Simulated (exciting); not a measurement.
**TiRh: equation of state with PBE**

Crystal: TiRh.

```
CELL_PARAMETERS angstrom
3.11520 0.00000 0.00000
0.00000 3.11520 0.00000
0.00000 0.00000 3.11520
ATOMIC_POSITIONS crystal
Rh 0.00000 0.00000 0.00000
Ti 0.50000 0.50000 0.50000
```

The cell comes from a database or a generator and needn't be the stable form of this composition.

| Item | Value |
| --- | --- |
| Program | exciting sodium |
| Task | equation of state |
| Functional | PBE |
| Potentials or basis | all-electron LAPW+lo, shipped species files, valence relativity iora* |
| rgkmax | 9 |
| k mesh | 9 × 9 × 9 |
| Occupations | fermi-dirac, width 0.05 eV |
| Spin | no spin polarisation |
| gmaxvr (cutoff of density and potential) | 14 1/bohr |
| lmaxapw (and lmaxmat) | 10 |
| lmaxvr | 8 |
| nempty | 18 |
| Valence relativity | iora* |
| Muffin-tin radii | Rh 2.3, Ti 2.0 bohr |

- Equilibrium volume: 15.06 Å³/atom
- Bulk modulus: 187 GPa
- Pressure derivative of the bulk modulus: 4.6

Energy against volume, from the lowest point:
```
volume (Å³/atom)  energy (meV/atom)
          14.209              31.19
          14.511              12.39
          14.813               2.30
          15.116               0.00
          15.418               4.74
          15.720              15.50
          16.023              32.05
```
